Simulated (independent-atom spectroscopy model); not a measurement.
# CeCrGe₃: electron backscattering and penetration

Material: CeCrGe₃, density 7.263 g/cm³ (from a cell in the Crystallography Open Database). Monte Carlo simulation with 6000 electron tracks, free-atom Dirac elastic cross sections and the Joy-Luo stopping power; no straggling, secondaries or channelling.

Beam tilt 70° from the normal.

```
beam (keV)  backscatter coefficient  mean exit energy / beam energy  depth holding 99 % of tracks (nm)  median deposition depth (nm)  radius holding 90 % of exits (nm)
         3                     0.58                            0.78                                 58                            13                                 36
         5                     0.60                            0.80                                120                            29                                 76
        20                     0.62                            0.83                               1100                           290                                660
```

Run: 0.75 s of CPU time on 1 thread of Intel(R) Xeon(R) Processor @ 2.60GHz (shared host), peak memory 0.87 GiB.
